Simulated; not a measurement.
The system is NbTe2.

```
Te Nb
1.0
     3.72046    0.00000    0.00000
    -1.86023    3.22202    0.00000
     0.00000    0.00000    7.14827
Te Nb
2 1
Direct
  0.33333 0.66667 0.25437
  0.66667 0.33333 0.74563
  0.00000 0.00000 0.00000
```

Measurements of this composition are mostly on another form, of space group No. 12.

Base run:

```yaml
Program: an electronic-structure code
Functional: r2SCAN
Potentials_or_basis: built-in PAW
Cutoff: "500 eV (not typed: the program's choice for these potentials)"
k_mesh: 8 × 8 × 4
Occupations: fermi-dirac, width 0.05 eV
Spin: no spin polarisation
```

Its results: band gap on the k mesh none (metal or under the smearing width); pressure -0.6 GPa; largest force 0.080 eV/Å.

**Question.** The run is repeated on the same cell with these changes: functional from r2SCAN to LDA; cutoff from 500 eV (not typed: the program's choice for these potentials) to 420 eV (not typed: the program's choice for these potentials). What comes out?

**Answer.** Band gap on the k mesh none (metal or under the smearing width); pressure -5.1 GPa; largest force 0.313 eV/Å.

Caveats: spin-orbit coupling is left out, which moves the levels of the heavy elements; the PAW data sets come from PBE, with cores solved anew for the run's functional, which leaves a small shift of forces and pressure.

Wall time of the runs with 3 atoms in the input: LDA band structure, 6.7 s; r2SCAN band structure, 8.2 s. They ran on 2 threads of AMD EPYC 7R13 (Zen 3). Launch command: `dft run input.yaml --threads 2 --pin off --max-ram 5632MiB --backend cpu --events-out ev --progress --plain --runs-dir out`. The times give a sense of scale, and aren't a controlled comparison. The hosts were shared, and the program was a development build.
